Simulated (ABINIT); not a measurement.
A run of ABINIT 10.8.3 (patched build) is set up as follows.

Contents of run.abi:

```
# Pseudopotentials
pp_dirpath "./"
pseudos "Si.upf, C.upf"

# Structure
acell 3.0815713524 3.0815713524 3.0815713524 Angstrom
rprim
     0.0000000000     0.7071067812     0.7071067812
     0.7071067812     0.0000000000     0.7071067812
     0.7071067812     0.7071067812     0.0000000000
ntypat 2
znucl 14 6
natom 2
typat 1 2
xcart
     0.0000000000     0.0000000000     0.0000000000
     6.1765698383     6.1765698383     6.1765698383

# Plane-wave basis
ecut 37.0

# k points
kptopt 1
ngkpt 8 8 8
nshiftk 1
shiftk 0.0 0.0 0.0

# Exchange and correlation
ixc 11

# Bands and occupations
nband 8
occopt 3
tsmear 0.05 eV

# SCF cycle
nstep 100
tolvrs 1.0e-10

# Output
iomode 3
prtwf 0
prteig 0
prtebands 0
enunit 2
prtden 1
prtvha 1
prtvclmb 1
prtpot 1
prtelf 1
```

Potentials or basis: PseudoDojo NC SR PBE v0.4.1 standard.

Command:

```console
$ abinit run.abi > log 2>&1
```

Q: Estimate the pressure.

A: 3.0 GPa.

Q: Estimate the band gap on the k mesh.

A: 1.36 eV, indirect (least direct gap 4.55 eV).

**Measured values to compare with.**

“Insight into the structural, elastic and electronic properties of a new orthorhombic 6O-SiC polytype”, 2020, pmc:7200658 quotes, for a bulk crystal of SiC: band gap 2.4 eV (indirect).

A measured gap of SiC is 2.4 eV (indirect; quoted in “Insight into the structural, elastic and electronic properties of a new orthorhombic 6O-SiC polytype”, 2020, pmc:7200658); the calculated 1.36 eV misses it by -1.04 eV. The value is that of PBE on a finite k mesh, which can miss the band edges, without temperature or zero-point motion. Semilocal functionals fall short of measured gaps as a rule.

Timing: the PBE single point behind this (2 atoms in its input) took 9.7 s on one thread of Arm Neoverse V1. The host was shared with other jobs.
